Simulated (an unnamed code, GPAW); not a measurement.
MgO$_{2}$: GLLB-SC, run from Python

These are simulated results from GPAW 26.7.0, not measurements. The cell began as a database structure and was relaxed with r2SCAN in plane waves (unnamed code). All runs are without spin polarisation.

It is cubic, Pa-3 (No. 205); a = 4.834 Å in the conventional setting, 9.41 Å³ an atom. Mg has 6 O at 2.08 Å; O has 1 O at 1.49 Å and 3 Mg at 2.08 Å.

GLLB-SC is a model potential. Its fundamental gap is the Kohn-Sham gap plus a derivative discontinuity, which the script evaluates at the band edges among the listed k points. Its total energy isn't variational and serves nothing here.

The script, run.py:

```python
import json
from ase import Atoms
from gpaw import GPAW, PW, FermiDirac

atoms = Atoms(['Mg', 'Mg', 'Mg', 'Mg', 'O', 'O', 'O', 'O', 'O', 'O', 'O', 'O'],
              cell=[[4.833988, -0.0, -0.0], [-0.0, 4.833988, 0.0], [-0.0, 0.0, 4.833988]],
              scaled_positions=[[-0.0, 0.5, 0.5], [0.5, 0.5, 0.0], [0.5, -0.0, 0.5], [-0.0, -0.0, 0.0], [0.41116, 0.08884, 0.91116], [0.08884, 0.91116, 0.41116], [0.91116, 0.41116, 0.08884], [0.58884, 0.58884, 0.58884], [0.41116, 0.41116, 0.41116], [0.08884, 0.58884, 0.91116], [0.91116, 0.08884, 0.58884], [0.58884, 0.91116, 0.08884]],
              pbc=True)
calc = GPAW(mode=PW(400), xc='GLLBSC', kpts={'size': (4, 4, 4), 'gamma': True},
            occupations=FermiDirac(0.02), maxiter=100, legacy_gpaw=True, txt='gpaw.txt')
atoms.calc = calc
res = {'energy': atoms.get_potential_energy(force_consistent=True)}
res['electrons'] = calc.get_number_of_electrons()
res['k'] = calc.get_ibz_k_points().tolist()
res['levels'] = [calc.get_eigenvalues(kpt=i).tolist() for i in range(len(res['k']))]
points = [[0.0, 0.0, 0.0], [0.0, 0.5, 0.0], [0.5, 0.5, 0.0], [0.5, 0.5, 0.5], [0.5, 0.0, 0.0], [-0.020833, 0.0, 0.0], [0.229167, 0.234375, 0.234375], [0.0, 0.4, 0.0]]
bands = calc.fixed_density(kpts=points, symmetry='off', nbands=round(res['electrons']) // 2 + 6, convergence={'bands': -2}, txt='bands.txt')
res['points'] = [bands.get_eigenvalues(kpt=i).tolist() for i in range(len(points))]
homo, lumo = bands.get_homo_lumo()
potential = calc.hamiltonian.xc.response.calculate_discontinuity_potential(homo, lumo)
res['discontinuity'] = bands.hamiltonian.xc.response.calculate_discontinuity(potential)
json.dump(res, open('results.json', 'w'))
print('free energy (eV):', round(res['energy'], 5))
```

Command: `python run.py`.

The log gpaw.txt, trimmed of paths, versions and times, then the last line on the terminal. An iter line gives the energy in eV and the logarithms of the changes of orbitals (plane waves alone) and density (c: converged):

```
___ ___ ___ _ _ _
 |   |   |_  | | | |

 | | | | | . | | | |

 |__ |  _|___|_____|  26.7.0
 |___|_|

Input parameters:
  kpts: {gamma: True,
         size: (4, 4, 4)}
  maxiter: 100
  mode: {ecut: 400.0,
         name: pw}
  occupations: {fixmagmom: False,
                name: fermi-dirac,
                width: 0.02}
  xc: GLLBSC

System changes: positions, numbers, cell, pbc, initial_charges, initial_magmoms

Initialize ...

species:
  Mg:
    name:    Magnesium
    Z:       12.0
    valence: 10
    core:    2
    charge:  0.0  # [|e|]
    compensation charges:
      type: gauss
      rc: 0.33  # [Å]
      lmax: 2
    cutoffs:
      filter: 1.86  # [Å]
      core: 0.54  # [Å]
    projectors
    | kind |    occ | energy [eV] | rcut [Å] |

    |------|--------|-------------|----------|

    |   2s |  2.000 |     -81.998 |    1.090 |

    |   3s |  2.000 |      -6.877 |    1.090 |

    |   2p |  6.000 |     -48.239 |    1.085 |

    |   3p |  0.000 |      -3.605 |    1.085 |

    |    d |        |       0.000 |    1.037 |

    Using partial waves for Mg as LCAO basis

  O:
    name:    Oxygen
    Z:       8.0
    valence: 6
    core:    2
    charge:  0.0  # [|e|]
    compensation charges:
      type: gauss
      rc: 0.21  # [Å]
      lmax: 2
    cutoffs:
      filter: 1.17  # [Å]
      core: 0.83  # [Å]
    projectors
    | kind |    occ | energy [eV] | rcut [Å] |

    |------|--------|-------------|----------|

    |   2s |  2.000 |     -28.986 |    0.688 |

    |   2p |  4.000 |     -13.358 |    0.598 |

    |    s |        |      -1.774 |    0.688 |

    |    p |        |      13.853 |    0.598 |

    |    d |        |       0.000 |    0.619 |

    Using partial waves for O as LCAO basis

Reference energy: -38017.855645  # eV

Spin-paired calculation

Convergence criteria:
 Maximum [total energy] change in last 3 cyles: 0.0005 eV / valence electron
 Maximum integral of absolute [dens]ity change: 0.0001 electrons / valence electron
 Maximum integral of absolute [eigenst]ate change: 4e-08 eV^2 / valence electron
 Maximum number of scf [iter]ations: 100
 (Square brackets indicate name in SCF output, whereas a 'c' in
 the SCF output indicates the quantity has converged.)

Symmetries present (total): 6

  ( 1  0  0)  ( 0  1  0)  ( 0  0  1)  ( 0  0 -1)  ( 0 -1  0)  (-1  0  0)
  ( 0  1  0)  ( 0  0  1)  ( 1  0  0)  (-1  0  0)  ( 0  0 -1)  ( 0 -1  0)
  ( 0  0  1)  ( 1  0  0)  ( 0  1  0)  ( 0 -1  0)  (-1  0  0)  ( 0  0 -1)

64 k-points: 4 x 4 x 4 Monkhorst-Pack grid + [1/8,1/8,1/8]
14 k-points in the irreducible part of the Brillouin zone
       k-points in crystal coordinates                weights
   0:     0.00000000    0.00000000    0.00000000          1/64
   1:     0.25000000    0.00000000   -0.25000000          6/64
   2:     0.25000000    0.00000000    0.00000000          6/64
   3:     0.25000000    0.25000000   -0.25000000          6/64
   4:     0.25000000    0.25000000    0.00000000          6/64
   5:     0.25000000    0.25000000    0.25000000          2/64
   6:     0.50000000    0.00000000    0.00000000          3/64
   7:     0.50000000    0.00000000    0.25000000          6/64
   8:     0.50000000    0.25000000   -0.25000000          6/64
   9:     0.50000000    0.25000000    0.00000000          6/64
          ...
  13:     0.50000000    0.50000000    0.50000000          1/64

Wave functions: Plane wave expansion
  Cutoff energy: 400.000 eV
  Number of coefficients (min, max): 2008, 2103
  Pulay-stress correction: 0.000000 eV/Ang^3 (de/decut=0.000000)
  Using FFTW library
  ScaLapack parameters: grid=1x1, blocksize=None
  Wavefunction extrapolation:
    Improved wavefunction reuse through dual PAW basis

Occupation numbers: Fermi-Dirac:
  width: 0.0200  # eV

Eigensolver
   Davidson(niter=2)

Densities:
  Coarse grid: 24*24*24 grid
  Fine grid: 48*48*48 grid
  Total Charge: 0.000000

Density mixing:
  Method: separate
  Backend: msr1
  Linear mixing parameter: 0.05
  old densities: 10
  Width of damping distribution: 1.1
  Damping of long wavelength oscillations: 20

Hamiltonian:
  XC and Coulomb potentials evaluated on a 48*48*48 grid
  Using the GLLBSC Exchange-Correlation functional
  External potential:
    NoExternalPotential

XC parameters: GLLBSC functional being used consists of
  -----------------------------------------------------------------------
  | Weight | Module     | Description                                   |

  -----------------------------------------------------------------------
  |  1.000 | SCREENING  | GGA_X_PBE_SOL with 2 nearest neighbor stencil |

  |  1.000 | RESPONSE   | eps=0.0500 eV                                 |

  |  1.000 | XC         | GGA_C_PBE_SOL with 2 nearest neighbor stencil |

  -----------------------------------------------------------------------

Total number of cores used: 1

Number of atoms: 12
Number of atomic orbitals: 64
Number of bands in calculation: 57
Number of valence electrons: 88
Bands to converge: occupied

... initialized

Initializing position-dependent things.

Density initialized from atomic densities
Creating initial wave functions:
  57 bands from LCAO basis set

    .-----------.
   /|           |

  / O           |

 *  | O         |

 |  |O    O     |

 | Mg  O    O   |

 |  .--Mg--O----.
 | /     Mg  O /
 |/           /
 Mg----------*
Positions:
   0 Mg     0.000000    2.416994    2.416994    ( 0.0000,  0.0000,  0.0000)
   1 Mg     2.416994    2.416994    0.000000    ( 0.0000,  0.0000,  0.0000)
   2 Mg     2.416994    0.000000    2.416994    ( 0.0000,  0.0000,  0.0000)
   3 Mg     0.000000    0.000000    0.000000    ( 0.0000,  0.0000,  0.0000)
   4 O      1.987543    0.429451    4.404537    ( 0.0000,  0.0000,  0.0000)
   5 O      0.429451    4.404537    1.987543    ( 0.0000,  0.0000,  0.0000)
   6 O      4.404537    1.987543    0.429451    ( 0.0000,  0.0000,  0.0000)
   7 O      2.846445    2.846445    2.846445    ( 0.0000,  0.0000,  0.0000)
   8 O      1.987543    1.987543    1.987543    ( 0.0000,  0.0000,  0.0000)
   9 O      0.429451    2.846445    4.404537    ( 0.0000,  0.0000,  0.0000)
  10 O      4.404537    0.429451    2.846445    ( 0.0000,  0.0000,  0.0000)
  11 O      2.846445    4.404537    0.429451    ( 0.0000,  0.0000,  0.0000)

Unit cell:
           periodic     x           y           z      points  spacing
  1. axis:    yes    4.833988   -0.000000   -0.000000    24     0.2014
  2. axis:    yes   -0.000000    4.833988    0.000000    24     0.2014
  3. axis:    yes   -0.000000    0.000000    4.833988    24     0.2014

  Lengths:   4.833988   4.833988   4.833988
  Angles:   90.000000  90.000000  90.000000

Effective grid spacing dv^(1/3) = 0.2014

iter:   1   -67.955181
iter:   2   -74.979471   -0.89  -1.03
iter:   3   -66.066410   -1.59  -1.00
iter:   4   -53.163806   -1.14  -1.19
iter:   5   -53.618702   -2.69  -1.65
iter:   6   -53.436890   -2.75  -1.85
iter:   7   -54.480595   -2.88  -1.97
iter:   8   -54.572201   -3.47  -2.40
iter:   9   -54.841591   -3.54  -2.64
iter:  10   -54.758694   -4.96  -3.13
iter:  11   -54.720854   -5.63  -3.50
iter:  12   -54.725769c  -7.31  -4.31c
iter:  13   -54.727336c  -8.24c -5.19c

Converged after 13 iterations.

Energy contributions relative to reference atoms: (reference = -38017.855645)

Kinetic:        +35.030729
Potential:       -7.062766
External:        +0.000000
XC:             -81.420899
Entropy (-ST):   -0.000000
Local:           -1.274400
SIC:             +0.000000
--------------------------
Free energy:    -54.727336
Extrapolated:   -54.727336

GLLBSC response reference energy: 1.75242 eV (from HOMO)

Showing only first 2 kpts
 Kpt  Band  Eigenvalues  Occupancy
  0    42      1.71649    2.00000
  0    43      1.71649    2.00000
  0    44      7.10996    0.00000
  0    45      7.11001    0.00000

  1    42      1.53198    2.00000
  1    43      1.59945    2.00000
  1    44      6.61189    0.00000
  1    45      6.93508    0.00000

Fermi level: 3.16281

Gap: 4.843 eV
Transition (v -> c):
  (s=0, k=2, n=43, [0.25, 0.00, 0.00]) -> (s=0, k=5, n=44, [0.25, 0.25, 0.25])
Direct/indirect transitions are different
Direct gap: 4.980 eV
Transition at: (s=0, k=6, n=43, [0.50, 0.00, 0.00])

free energy (eV): -54.72734
```

The gap in the log is over the mesh alone; results.json adds the listed points. GLLB-SC gives a gap of 6.62 eV (4.833 eV Kohn-Sham over the listed points plus 1.782 eV discontinuity). On the same cell, plane-wave PBE (unnamed code, 6×6×6 k points and the special points) gives a gap of 4.02 eV and r2SCAN a gap of 4.69 eV; on shared hosts these took about 19 and 40 core-seconds on the 12-atom cell. Semilocal gaps usually lie below measured ones.
